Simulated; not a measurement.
**What hybrid functionals make of TlF**

```
CELL_PARAMETERS angstrom
-1.97206 1.97206 2.79499
1.97206 -1.97206 2.79499
1.97206 1.97206 -2.79499
ATOMIC_POSITIONS crystal
Tl 0.00000 0.00000 0.00000
F 0.50000 0.50000 0.00000
```

All runs: unnamed code, plane waves and PAW, scalar-relativistic (no spin–orbit coupling), 4×4×4 k-mesh, Gaussian smearing of 0.05 eV, no spin polarisation. Semilocal reference PBE: gap 2.06 eV, pressure 2.1 GPa. The hybrids carry no U.

Task: What gap and pressure does revPBE0 give at this geometry?

Result: Gap 3.81 eV, pressure 2.9 GPa.

Task: And the other functionals?

Result: 
```
                                                    functional      gap  pressure (GPa)  cutoff (eV)  core-seconds
PBE0-type hybrid with an exact-exchange fraction taken as 1/ε∞  3.54 eV             1.4          420            40
                                                         B3LYP  3.55 eV             3.0          420            14
                                                     PBE0 + D4  3.70 eV             1.5          420            13
                                                       revPBE0  3.81 eV             2.9          420            14
                                                       LC-wPBE  7.38 eV             1.1          420            17
                                                  Hartree-Fock  8.82 eV             5.9          420            17
```

In the PBE0 form the gap grows almost linearly with the exact-exchange fraction, by 0.65 eV for each tenth. The dielectric-dependent PBE0 form takes the fraction 0.226 = 1/ε∞, that is ε∞ = 4.4. On shared hosts the hybrid runs at the reference's cutoff took roughly 14 to 44 times the core time of the semilocal one on the same mesh, with some more bands.

Caveats: a switch of the dispersion coefficients is near; core times come from shared hosts and scatter; functionals with much or all of the long-range exchange (Hartree–Fock, LC-wPBE, CAM-B3LYP) overshoot the gaps of most solids, bar the widest; gaps are read on a coarse mesh; stress loosely converged.

Hardware used for the timed runs behind this: 4 threads of Arm Neoverse V2. The machines were shared, and the program was a development build.
